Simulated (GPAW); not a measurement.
# As (R-3m) in GPAW: relaxation of cell and atoms with AM05

Aim: the relaxation of cell and atoms of As with AM05.

Program: GPAW 26.7.0. These are calculated values, not measurements. Logs are shortened: lines on timing, memory, paths and dates and some standing lists are left out, and cuts for length are marked. The log counts tension as positive stress, the text compression.

### 1 Starting point

It takes space group R-3m (No. 166, trigonal). The conventional cell has a = 3.762 Å, b = 3.762 Å, c = 10.542 Å, α = 90.00°, β = 90.00°, γ = 120.00°. As (site symmetry 3m) has 3 As at 2.51 Å as nearest neighbours.

### 2 Relaxation of cell and atoms, AM05

Contents of run.py:

```python
from ase.filters import FrechetCellFilter
from ase.io import write
from ase.optimize import BFGS
from ase.spacegroup import crystal
from gpaw import GPAW, PW, setup_paths

setup_paths.insert(0, '.')

# As 6c
atoms = crystal(['As'],
                basis=[[0.0, 0.0, 0.226]],
                spacegroup=166, setting=1,  # R-3m
                cellpar=[3.7615938, 3.7615938, 10.54218598, 90.0, 90.0, 120.0],
                primitive_cell=True)

calc = GPAW(mode=PW(600),
            xc='AM05',
            kpts={'size': (6, 6, 6), 'gamma': True},
            occupations={'name': 'fermi-dirac', 'width': 0.05},
            nbands=13,
            convergence={'density': 1e-06, 'energy': 1e-06, 'eigenstates': 1e-10},
            maxiter=150,
            txt='gpaw.txt')
atoms.calc = calc
opt = BFGS(FrechetCellFilter(atoms), trajectory='relax.traj', logfile='-')
done = opt.run(fmax=0.02, steps=40)
calc.write('gs.gpw')
write('result.traj', atoms)
print('Converged:', done)
print('Cell:', atoms.cell.cellpar().round(4))
print('Volume:', round(atoms.get_volume(), 4))
print(atoms.get_scaled_positions().round(5))
```

Potentials or basis: PAW data sets generated in the run's folder for this functional, pw.

Launch:

```
$ gpaw-setup -f AM05 As
$ OMP_NUM_THREADS=1 python run.py
```

gpaw.txt:

```text
__  _  _
 | _ |_)|_||  |
 |__||  | ||/\| - 26.7.0

Input parameters:
  mode=PW(ecut=600.0),
  convergence={'density': 1e-06, 'energy': 1e-06, 'eigenstates': 1e-10},
  kpts=MonkhorstPack(size=(6, 6, 6), gamma=True),
  maxiter=150,
  nbands=13,
  occupations=Occupations(name='fermi-dirac', width=0.05),
  xc=XC(name='AM05')

Diagonalizing LCAO Hamiltonian
Converting LCAO to pw mode

       As

       As

Atoms  # Å, Bohr magnetons
|   | symbol |        x |        y |        z |    initial magnetic moments |
|---|--------|----------|----------|----------|-----------------------------|
| 0 |     As | 0.000000 | 0.000000 | 2.382534 | ( 0.0000,  0.0000,  0.0000) |
| 1 |     As | 0.000000 | 0.000000 | 8.159652 | ( 0.0000,  0.0000,  0.0000) |

Unit cell  # Å
| periodic |         x |         y |        z |  lengths |    angles |
|----------|-----------|-----------|----------|----------|-----------|
|      yes |  1.880797 |  1.085879 | 3.514062 | 4.131000 | 54.167000 |
|      yes | -1.880797 |  1.085879 | 3.514062 | 4.131000 | 54.167000 |
|      yes | -0.000000 | -2.171757 | 3.514062 | 4.131000 | 54.167000 |
[... 173 lines left out ...]
No gap
No difference between direct/indirect transitions

Stress tensor  # eV/Ang^3
|         x |         y |        z |
|-----------|-----------|----------|
| -0.004376 |  0.000000 | 0.000000 |
|  0.000000 | -0.004376 | 0.000000 |
|  0.000000 |  0.000000 | 0.002617 |

Forces  # eV/Ang
|       x |        y |        z |
|---------|----------|----------|
| 0.00000 |  0.00000 |  0.26752 |  # As   0
| 0.00000 | -0.00000 | -0.26752 |  # As   1

Interpolating wave functions to new cell

       As
[... 189 lines left out ...]
Stress tensor  # eV/Ang^3
|         x |         y |         z |
|-----------|-----------|-----------|
| -0.002613 |  0.000000 | -0.000000 |
|  0.000000 | -0.002613 | -0.000000 |
| -0.000000 | -0.000000 |  0.004450 |

Forces  # eV/Ang
|       x |        y |        z |
|---------|----------|----------|
| 0.00000 |  0.00000 |  0.19336 |  # As   0
| 0.00000 | -0.00000 | -0.19336 |  # As   1

Interpolating wave functions to new cell

       As
[... 190 lines left out ...]
Stress tensor  # eV/Ang^3
|         x |         y |         z |
|-----------|-----------|-----------|
|  0.001489 | -0.000000 |  0.000000 |
| -0.000000 |  0.001489 | -0.000000 |
|  0.000000 | -0.000000 |  0.008900 |

Forces  # eV/Ang
|       x |        y |        z |
|---------|----------|----------|
| 0.00000 | -0.00000 | -0.00010 |  # As   0
| 0.00000 |  0.00000 |  0.00010 |  # As   1

Interpolating wave functions to new cell

       As
[... 187 lines left out ...]
No gap
No difference between direct/indirect transitions

Stress tensor  # eV/Ang^3
|        x |         y |         z |
|----------|-----------|-----------|
| 0.001795 | -0.000000 | -0.000000 |
| 0.000000 |  0.001795 | -0.000000 |
| 0.000000 | -0.000000 |  0.009150 |

Forces  # eV/Ang
|        x |       y |        z |
|----------|---------|----------|
| -0.00000 | 0.00000 | -0.03300 |  # As   0
|  0.00000 | 0.00000 |  0.03300 |  # As   1

Interpolating wave functions to new cell

       As
[... 188 lines left out ...]
No gap
No difference between direct/indirect transitions

Stress tensor  # eV/Ang^3
|        x |         y |         z |
|----------|-----------|-----------|
| 0.001123 | -0.000000 | -0.000000 |
| 0.000000 |  0.001123 |  0.000000 |
| 0.000000 | -0.000000 |  0.007230 |

Forces  # eV/Ang
|        x |        y |        z |
|----------|----------|----------|
| -0.00000 |  0.00000 | -0.11087 |  # As   0
|  0.00000 | -0.00000 |  0.11087 |  # As   1

Interpolating wave functions to new cell

       As
[... 190 lines left out ...]
Stress tensor  # eV/Ang^3
|         x |         y |         z |
|-----------|-----------|-----------|
| -0.000670 | -0.000000 |  0.000000 |
|  0.000000 | -0.000670 | -0.000000 |
| -0.000000 | -0.000000 |  0.003782 |

Forces  # eV/Ang
|        x |        y |        z |
|----------|----------|----------|
|  0.00000 |  0.00000 | -0.09780 |  # As   0
| -0.00000 | -0.00000 |  0.09780 |  # As   1

Interpolating wave functions to new cell

       As
[... 189 lines left out ...]
Stress tensor  # eV/Ang^3
|         x |         y |         z |
|-----------|-----------|-----------|
| -0.002135 |  0.000000 | -0.000000 |
| -0.000000 | -0.002135 | -0.000000 |
| -0.000000 | -0.000000 |  0.001062 |

Forces  # eV/Ang
|        x |        y |        z |
|----------|----------|----------|
| -0.00000 |  0.00000 | -0.04809 |  # As   0
|  0.00000 | -0.00000 |  0.04809 |  # As   1

Interpolating wave functions to new cell

       As
[... 139 lines left out ...]
SCF iterations
|iter     | |      energy | eigst |  dens |
|---------|-|-------------|-------|-------|
|iter:   1| |   -9.707220 | -3.62 |       |
|iter:   2| |   -9.707130 | -6.13 | -2.44 |
|iter:   3| |   -9.706687 | -5.15 | -2.48 |
|iter:   4| |   -9.706683 | -6.81 | -3.40 |
|iter:   5| |   -9.706683c| -8.07 | -3.88 |
|iter:   6| |   -9.706683c|-10.00 | -4.92 |
|iter:   7| |   -9.706683c|-10.95c| -5.36 |
|iter:   8| |   -9.706683c|-11.63c| -6.36c|

Converged in 8 steps
Energy contributions relative to reference atoms: (reference = -122848.832315)
[... 36 lines left out ...]
Stress tensor  # eV/Ang^3
|         x |         y |         z |
|-----------|-----------|-----------|
| -0.002441 | -0.000000 |  0.000000 |
| -0.000000 | -0.002441 | -0.000000 |
|  0.000000 | -0.000000 | -0.000052 |

Forces  # eV/Ang
|       x |        y |        z |
|---------|----------|----------|
| 0.00000 | -0.00000 | -0.00845 |  # As   0
| 0.00000 |  0.00000 |  0.00845 |  # As   1

Interpolating wave functions to new cell

       As
[... 189 lines left out ...]
Stress tensor  # eV/Ang^3
|         x |         y |         z |
|-----------|-----------|-----------|
| -0.001967 |  0.000000 | -0.000000 |
|  0.000000 | -0.001967 | -0.000000 |
|  0.000000 | -0.000000 | -0.000383 |

Forces  # eV/Ang
|        x |        y |        z |
|----------|----------|----------|
|  0.00000 |  0.00000 |  0.01004 |  # As   0
| -0.00000 | -0.00000 | -0.01004 |  # As   1

Interpolating wave functions to new cell

       As

       As

Atoms  # Å, Bohr magnetons
|   | symbol |         x |        y |        z |    initial magnetic moments |
|---|--------|-----------|----------|----------|-----------------------------|
| 0 |     As | -0.000000 | 0.000000 | 2.335378 | ( 0.0000,  0.0000,  0.0000) |
| 1 |     As | -0.000000 | 0.000000 | 7.878328 | ( 0.0000,  0.0000,  0.0000) |

Unit cell  # Å
| periodic |         x |         y |        z |  lengths |    angles |
|----------|-----------|-----------|----------|----------|-----------|
|      yes |  1.889730 |  1.091036 | 3.404569 | 4.043826 | 55.719958 |
|      yes | -1.889730 |  1.091036 | 3.404569 | 4.043826 | 55.719958 |
|      yes | -0.000000 | -2.182072 | 3.404569 | 4.043826 | 55.719958 |
[... 174 lines left out ...]
Stress tensor  # eV/Ang^3
|         x |         y |         z |
|-----------|-----------|-----------|
| -0.000824 |  0.000000 |  0.000000 |
|  0.000000 | -0.000824 |  0.000000 |
|  0.000000 |  0.000000 | -0.000376 |

Forces  # eV/Ang
|        x |        y |        z |
|----------|----------|----------|
|  0.00000 | -0.00000 |  0.01556 |  # As   0
| -0.00000 |  0.00000 | -0.01556 |  # As   1

# Writing to gs.gpw (mode='')
```

Wall time 2 min (1 thread of Arm Neoverse V1, shared host); peak memory 0.22 GiB.

Results:

```
Free energy                            : -9.7079 eV
Relaxed volume                         : 21.06 Å³/atom
Relaxed cell                           : a = 4.044 Å, b = 4.044 Å, c = 4.044 Å, α = 55.72°, β = 55.72°, γ = 55.72°
Space group after relaxing (to 0.05 Å) : R-3m (No. 166)
Energy gained by relaxing              : 5.3 meV/atom
Ionic steps                            : 10
Pressure after relaxing                : 0.1 GPa
Largest force after relaxing           : 0.016 eV/Å
Band gap on the k mesh                 : none (metal or under the smearing width)
```

Forces in eV/Å, atoms in the order of the input:
```
As   0.000  0.000  0.016
As   0.000  0.000 -0.016
```

The path:
| step | energy change (eV) | largest force (eV/Å) | pressure (GPa) | volume (Å³) |
| --- | --- | --- | --- | --- |
| 1 | 0.0000 | 0.2675 | 0.33 | 43.06 |
| 2 | -0.0020 | 0.1934 | 0.04 | 43.10 |
| 3 | -0.0050 | 0.0001 | -0.63 | 43.13 |
| 4 | -0.0057 | 0.0330 | -0.68 | 43.06 |
| 5 | -0.0084 | 0.1109 | -0.51 | 42.54 |
| 6 | -0.0095 | 0.0978 | -0.13 | 42.17 |
| 7 | -0.0101 | 0.0481 | 0.17 | 42.01 |
| 8 | -0.0103 | 0.0085 | 0.26 | 42.01 |
| 9 | -0.0104 | 0.0100 | 0.23 | 42.05 |
| 10 | -0.0106 | 0.0156 | 0.11 | 42.12 |

Final structure:
```
CELL_PARAMETERS angstrom
1.88973 1.09104 3.40457
-1.88973 1.09104 3.40457
0.00000 -2.18207 3.40457
ATOMIC_POSITIONS crystal
As 0.22865 0.22865 0.22865
As 0.77135 0.77135 0.77135
```

Levels at points of the mesh, in eV from the Fermi level:
| k point | band 3 | band 4 | band 5 | band 6 | band 7 | band 8 |
| --- | --- | --- | --- | --- | --- | --- |
| (0.00, 0.00, 0.00) | -2.44 | -2.13 | -2.13 | 1.86 | 3.00 | 3.00 |
| (0.50, 0.00, 0.00) | -2.76 | -2.58 | -0.39 | -0.35 | 0.25 | 1.02 |
| (0.50, 0.50, 0.00) | -6.28 | -4.36 | -4.32 | 1.43 | 5.61 | 6.76 |
| (0.50, 0.50, 0.50) | -1.83 | -1.83 | -0.74 | 0.44 | 0.44 | 1.61 |

Caveat: the real-space grid changes only in steps as the cell moves.
